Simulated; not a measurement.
InTe: relaxation of cell and atoms with HSEsol

InTe:

```xyz
2
Lattice="3.8824 0.0000 0.0000 0.0000 3.8824 0.0000 0.0000 0.0000 3.8824" Properties=species:S:1:pos:R:3 pbc="T T T"
Te    1.9412    1.9412    1.9412
In    0.0000    0.0000    0.0000
```

The cell comes from a database or a generator and needn't be the stable form of this composition.

| Item | Value |
| --- | --- |
| Program | unnamed code |
| Task | relaxation of cell and atoms |
| Functional | HSEsol |
| Potentials or basis | built-in PAW |
| Cutoff | 420 eV (not typed: the program's choice for these potentials) |
| k mesh | 4 × 4 × 4 |
| Occupations | fermi-dirac, width 0.05 eV |
| Spin | no spin polarisation |

```yaml
Relaxed_volume: 27.27 Å³/atom
Relaxed_cell: a = 3.792 Å, b = 3.792 Å, c = 3.792 Å, α = 90.00°, β = 90.00°, γ = 90.00°
Space_group_after_relaxing_to_0.05_Å: Pm-3m (No. 221)
Energy_gained_by_relaxing: 19.4 meV/atom
Ionic_steps: 5
Pressure_after_relaxing: 0.0 GPa
Band_gap_on_the_k_mesh: none (metal or under the smearing width)
```

The path:
| step | energy change (eV) | largest force (eV/Å) | volume (Å³) |
| --- | --- | --- | --- |
| 1 | 0.0000 | 0.0000 | 58.52 |
| 2 | -0.0393 | 0.0000 | 54.86 |
| 3 | -0.0397 | 0.0000 | 54.40 |
| 4 | -0.0398 | 0.0000 | 54.53 |
| 5 | -0.0388 | 0.0000 | 54.53 |

Final structure:
```cif
data_structure
_symmetry_space_group_name_H-M 'P 1'
_symmetry_Int_Tables_number 1
_cell_length_a 3.7921
_cell_length_b 3.7921
_cell_length_c 3.7921
_cell_angle_alpha 90.000
_cell_angle_beta 90.000
_cell_angle_gamma 90.000
_cell_volume 54.53
loop_
_atom_site_label
_atom_site_type_symbol
_atom_site_fract_x
_atom_site_fract_y
_atom_site_fract_z
_atom_site_occupancy
Te1 Te 0.50000 0.50000 0.50000 1
In1 In 0.00000 0.00000 0.00000 1
```

Levels at points of the mesh, in eV from the Fermi level:
| k point | band 11 | band 12 | band 13 | band 14 | band 15 | band 16 | band 17 | band 18 |
| --- | --- | --- | --- | --- | --- | --- | --- | --- |
| (0.00, 0.00, 0.00) | -14.05 | -3.26 | -1.83 | -1.83 | -1.83 | 4.42 | 4.42 | 8.47 |
| (0.00, 0.00, -0.50) | -12.77 | -8.14 | -0.24 | -0.24 | 1.88 | 2.05 | 4.30 | 4.30 |
| (0.00, -0.50, -0.50) | -11.59 | -5.47 | -5.47 | -4.58 | 0.39 | 5.84 | 5.84 | 6.44 |
| (-0.50, -0.50, -0.50) | -11.01 | -3.40 | -3.40 | -3.40 | -2.44 | -0.27 | -0.27 | -0.27 |

Wall time 63 s on 1 × NVIDIA H100 80GB HBM3 with 2 threads of AMD EPYC 7R13 Processor (Zen 3) (shared host), peak memory 1.8 GiB.

Caveat: the k mesh is coarse (spacing up to 0.40 Å⁻¹), so the values aren't converged, least of all with exact exchange; the plane-wave basis is chosen anew once the cell has moved, so the energies of steps on either side of that aren't comparable; the PAW data sets come from PBE, with cores solved anew for the run's functional, which leaves a small shift of forces and pressure. The run has no spin-orbit coupling, so splittings on Te are missing.
